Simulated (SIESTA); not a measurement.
## TiH2 under changes of volume

One of the cells (7.396 Å³/atom); the others are scaled copies at fixed shape and fractional positions:

```xyz
3
Lattice="-1.6071 1.6071 2.1476 1.6071 -1.6071 2.1476 1.6071 1.6071 -2.1476" Properties=species:S:1:pos:R:3 pbc="T T T"
Ti    0.0000    0.0000    0.0000
H     1.6071    0.0000    1.0738
H     0.0000    1.6071    1.0738
```

```yaml
Program: SIESTA 5.4.2
Functional: PBE
Potentials_or_basis: PseudoDojo 0.4 standard (PBE files)
Basis: DZP (energy shift 0.002 Ry)
Grid_cutoff: 800 Ry
Energy_shift: 0.002 Ry
k_mesh: 12 × 12 × 12
Occupations: fermi-dirac, width 0.05 eV
Spin: no spin polarisation
```

```csv
volume (Å³/atom),energy over the lowest point (meV/atom),pressure (GPa)
6.815,8.46,8.2
6.961,2.70,4.7
7.106,0.00,1.5
7.396,2.52,-4.0
7.541,?,?
7.686,14.17,-8.6
```

Q: What does the run at 7.541 Å³/atom give?

A: Energy over the lowest point 7.30 meV/atom; pressure -6.4 GPa.

Worked out: A Birch-Murnaghan fit of order 3 (a polynomial in V^(-2/3)) to the other rows has its minimum at 7.18 Å³/atom with B0 = V·E''(V) = 143 GPa and B' = 3.5 at fixed shape and positions, which overstates the stiffness. It gives 7.31 meV/atom at 7.541 Å³/atom, against the run's 7.30, and -dE/dV = -6.5 GPa, against -6.4.

Energies are extrapolated to zero smearing.

Caveats: semicore shells carry a single zeta, which can move pressures by several GPa and volumes by a few percent; the basis of atomic orbitals isn't converged, which shifts pressures, moduli and gaps.

Cost: 6 timed runs behind this (PBE single point; inputs of 3 atoms) took 85 to 96 s of wall time each (median 90 s), on one thread of Arm Neoverse V1. Launch command of the longest: `siesta < TiH2.fdf > TiH2.out 2>&1`. The hosts were shared with other jobs.
